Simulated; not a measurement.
Geometry optimisation: input, command and trajectory.

```yaml
crystal:
  lattice:
    - [3.8296577608, -2.2532657647, 0.0]
    - [3.8296577608, 2.2532657647, 0.0]
    - [0.0, 0.0, 4.0566717965]
  atoms:
    - { symbol: B, position: [0.9973016705, 0.6741425685, 0.5678092853] }
    - { symbol: B, position: [0.0026983295, 0.3258574315, 0.0678092853] }
    - { symbol: B, position: [0.6741425685, 0.9973016705, 0.0678092853] }
    - { symbol: B, position: [0.3258574315, 0.0026983295, 0.5678092853] }
    - { symbol: O, position: [0.2552128668, 0.7447871332, 0.4950878894] }
    - { symbol: O, position: [0.7447871332, 0.2552128668, -0.0049121106] }
    - { symbol: O, position: [0.0729648562, 0.3379382722, 0.4209467699] }
    - { symbol: O, position: [0.9270351438, 0.6620617278, 0.9209467699] }
    - { symbol: O, position: [0.3379382722, 0.0729648562, 0.9209467699] }
    - { symbol: O, position: [0.6620617278, 0.9270351438, 0.4209467699] }
basis:
  ecutwfc: 500
kpoints:
  mp_grid: { grid: [6, 6, 6] }
hamiltonian:
  xc: r2scan
scf:
  occupations: { method: gaussian, width: 0.02 }
output:
  forces: true
  stress: true
  eigenvalues: true
relax:
  adjacent_minimum: "off"
  f_tol: 0.01
  max_steps: 30
  cell: { stress_tol: 0.1, fix: [volume] }
```

```bash
dft run input.yaml --threads 2 --pin off --max-ram 5120MiB --backend cpu --events-out ev --progress --plain --runs-dir out
```

Computed with an electronic-structure code, DFT r2SCAN, scalar-relativistic, plane waves, PAW.

The volume is held at 0.94 times that of the relaxed cell.

Of 7 frames 6 are shown, positions in Å and forces in eV/Å; the SCF threshold varies from step to step. Steps run on the plane waves of an earlier cell, with a Pulay correction in the pressure. The basis is chosen afresh for the last frame, the zero of the energies, and at times for earlier ones too; energy and pressure step there, also at an unchanged geometry.

```xyz
10
Lattice="3.8297 -2.2533 0.0000 3.8297 2.2533 0.0000 0.0000 0.0000 4.0567" Properties=species:S:1:pos:R:3:forces:R:3 pbc="T T T" step=1 free_energy_over_end_meV_per_atom=3.11 pressure_GPa=15.83
B     6.4011   -0.7282    2.3034   -0.1767    0.0386    0.0384
B     1.2583    0.7282    0.2751    0.1767   -0.0386    0.0384
B     6.4011    0.7282    0.2751   -0.1767   -0.0386    0.0384
B     1.2583   -0.7282    2.3034    0.1767    0.0386    0.0384
O     3.8297    1.1031    2.0084    0.0000   -0.3846   -0.2455
O     3.8297   -1.1031   -0.0199    0.0000    0.3846   -0.2455
O     1.5736    0.5971    1.7076   -0.1221    0.0732    0.0843
O     6.0857   -0.5971    3.7360    0.1221   -0.0732    0.0843
O     1.5736   -0.5971    3.7360   -0.1221   -0.0732    0.0843
O     6.0857    0.5971    1.7076    0.1221    0.0732    0.0843
10
Lattice="3.8398 -2.2474 0.0000 3.8398 2.2474 0.0000 0.0000 0.0000 4.0565" Properties=species:S:1:pos:R:3:forces:R:3 pbc="T T T" step=2 free_energy_over_end_meV_per_atom=1.41 pressure_GPa=14.22
B     6.4205   -0.7321    2.3031   -0.0658    0.0352    0.0213
B     1.2592    0.7321    0.2748    0.0658   -0.0352    0.0213
B     6.4205    0.7321    0.2748   -0.0658   -0.0352    0.0213
B     1.2592   -0.7321    2.3031    0.0658    0.0352    0.0213
O     3.8398    1.0846    2.0027    0.0000   -0.2478   -0.1618
O     3.8398   -1.0846   -0.0255    0.0000    0.2478   -0.1618
O     1.5691    0.5980    1.7106   -0.0803    0.0639    0.0597
O     6.1105   -0.5980    3.7389    0.0803   -0.0639    0.0597
O     1.5691   -0.5980    3.7389   -0.0803   -0.0639    0.0597
O     6.1105    0.5980    1.7106    0.0803    0.0639    0.0597
10
Lattice="3.8402 -2.2418 0.0000 3.8402 2.2418 0.0000 0.0000 0.0000 4.0662" Properties=species:S:1:pos:R:3:forces:R:3 pbc="T T T" step=3 free_energy_over_end_meV_per_atom=0.11 pressure_GPa=11.24
B     6.4263   -0.7397    2.3081   -0.0487    0.0704    0.0234
B     1.2541    0.7397    0.2750    0.0487   -0.0704    0.0234
B     6.4263    0.7397    0.2750   -0.0487   -0.0704    0.0234
B     1.2541   -0.7397    2.3081    0.0487    0.0704    0.0234
O     3.8402    1.0526    1.9947    0.0000   -0.0555   -0.0359
O     3.8402   -1.0526   -0.0385    0.0000    0.0555   -0.0359
O     1.5490    0.6038    1.7216    0.0090   -0.0026   -0.0055
O     6.1314   -0.6038    3.7547   -0.0090    0.0026   -0.0055
O     1.5490   -0.6038    3.7547    0.0090    0.0026   -0.0055
O     6.1314    0.6038    1.7216   -0.0090   -0.0026   -0.0055
10
Lattice="3.8369 -2.2437 0.0000 3.8369 2.2437 0.0000 0.0000 0.0000 4.0663" Properties=species:S:1:pos:R:3:forces:R:3 pbc="T T T" step=4 free_energy_over_end_meV_per_atom=0.04 pressure_GPa=11.19
B     6.4182   -0.7376    2.3086    0.0719    0.0187    0.0036
B     1.2557    0.7376    0.2754   -0.0719   -0.0187    0.0036
B     6.4182    0.7376    0.2754    0.0719   -0.0187    0.0036
B     1.2557   -0.7376    2.3086   -0.0719    0.0187    0.0036
O     3.8369    1.0545    1.9934    0.0000    0.0077    0.0035
O     3.8369   -1.0545   -0.0397    0.0000   -0.0077    0.0035
O     1.5486    0.6049    1.7219   -0.0039   -0.0136   -0.0054
O     6.1253   -0.6049    3.7550    0.0039    0.0136   -0.0054
O     1.5486   -0.6049    3.7550   -0.0039    0.0136   -0.0054
O     6.1253    0.6049    1.7219    0.0039   -0.0136   -0.0054
10
Lattice="3.8334 -2.2449 0.0000 3.8334 2.2449 0.0000 0.0000 0.0000 4.0678" Properties=species:S:1:pos:R:3:forces:R:3 pbc="T T T" step=5 free_energy_over_end_meV_per_atom=0.01 pressure_GPa=11.25
B     6.4129   -0.7371    2.3095    0.0143    0.0140    0.0064
B     1.2539    0.7371    0.2757   -0.0143   -0.0140    0.0064
B     6.4129    0.7371    0.2757    0.0143   -0.0140    0.0064
B     1.2539   -0.7371    2.3095   -0.0143    0.0140    0.0064
O     3.8334    1.0553    1.9937    0.0000   -0.0104   -0.0057
O     3.8334   -1.0553   -0.0401    0.0000    0.0104   -0.0057
O     1.5466    0.6052    1.7226    0.0005   -0.0086   -0.0036
O     6.1202   -0.6052    3.7565   -0.0005    0.0086   -0.0036
O     1.5466   -0.6052    3.7565    0.0005    0.0086   -0.0036
O     6.1202    0.6052    1.7226   -0.0005   -0.0086   -0.0036
10
Lattice="3.8333 -2.2450 0.0000 3.8333 2.2450 0.0000 0.0000 0.0000 4.0678" Properties=species:S:1:pos:R:3:forces:R:3 pbc="T T T" step=7 free_energy_over_end_meV_per_atom=0.00 pressure_GPa=11.22
B     6.4132   -0.7366    2.3098   -0.0031   -0.0006   -0.0009
B     1.2533    0.7366    0.2759    0.0031    0.0006   -0.0009
B     6.4132    0.7366    0.2759   -0.0031    0.0006   -0.0009
B     1.2533   -0.7366    2.3098    0.0031   -0.0006   -0.0009
O     3.8333    1.0544    1.9936    0.0000    0.0047    0.0014
O     3.8333   -1.0544   -0.0404    0.0000   -0.0047    0.0014
O     1.5467    0.6048    1.7224   -0.0045   -0.0004    0.0002
O     6.1198   -0.6048    3.7563    0.0045    0.0004    0.0002
O     1.5467   -0.6048    3.7563   -0.0045    0.0004    0.0002
O     6.1198    0.6048    1.7224    0.0045   -0.0004    0.0002
```

The run took 90 s on 2 threads of Arm Neoverse V2 (shared host), peak memory 0.52 GiB.